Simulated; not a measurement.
Crystal: CrPdO2.

```
Pd Cr O
1.0
     1.47206    0.84989    6.01940
    -1.47206    0.84989    6.01940
     0.00000   -1.69978    6.01940
Pd Cr O
1 1 2
Direct
  0.00000 0.00000 0.00000
  0.50000 0.50000 0.50000
  0.11133 0.11133 0.11133
  0.88867 0.88867 0.88867
```

The cell is a database's computed one.

| Item | Value |
| --- | --- |
| Program | unnamed code |
| Task | relaxation of cell and atoms |
| Functional | RPBE |
| Dispersion | D3(BJ) |
| Potentials or basis | built-in PAW |
| Cutoff | 420 eV (not typed: the program's choice for these potentials) |
| k mesh | 10 × 10 × 10 |
| Occupations | fermi-dirac, width 0.05 eV |
| Spin | collinear spin, ferromagnetic start |
| Starting moments | [0.0, 3.0, 0.0, 0.0] μB |

At the start: volume 11.30 Å³/atom.

Q: Where does the relaxation end?

A: It ends after 7 steps and the volume is 10.55 Å³/atom (-6.6 %); space group R-3m (No. 166, to 0.05 Å); moment 2.80 μB per cell.

Step by step:
```tsv
step	energy change (eV)	largest force (eV/Å)	volume (Å³)
1	0.0000	0.0770	45.18
2	-0.1196	0.1970	42.90
3	-0.1301	0.0387	42.22
4	-0.1301	0.0047	42.26
5	-0.1227	0.0048	42.26
6	-0.1230	0.0002	42.21
7	-0.1228	0.0002	42.21
```

Final structure:
```yaml
crystal:
  lattice:
    - [1.42681, 0.82377, 5.98477]
    - [-1.42681, 0.82377, 5.98477]
    - [0.00000, -1.64754, 5.98477]
  atoms:
    - { symbol: Pd, position: [0.00000, 0.00000, 0.00000] }
    - { symbol: Cr, position: [0.50000, 0.50000, 0.50000] }
    - { symbol: O, position: [0.11026, 0.11026, 0.11026] }
    - { symbol: O, position: [0.88974, 0.88974, 0.88974] }
```

Caveat: the plane-wave basis is chosen anew once the cell has moved, so the energies of steps on either side of that aren't comparable; the pressure holds a Pulay correction of +0.6 GPa for the finite cutoff; a cell with one magnetic atom can't hold antiferromagnetic order, which such compounds often take; the PAW data sets come from PBE, with cores solved anew for the run's functional, which leaves a small shift of forces and pressure.

Cost: the RPBE+D3(BJ) cell relaxation behind this (4 atoms in its input) needed 55 s (wall time) on 2 threads of Intel Xeon Platinum 8375C (Ice Lake), with a peak memory of 0.58 GiB. The command was `dft run input.yaml --threads 2 --pin off --max-ram 5632MiB --backend cpu --events-out ev --progress --plain --runs-dir out`. The host was shared, and the program was a development build.
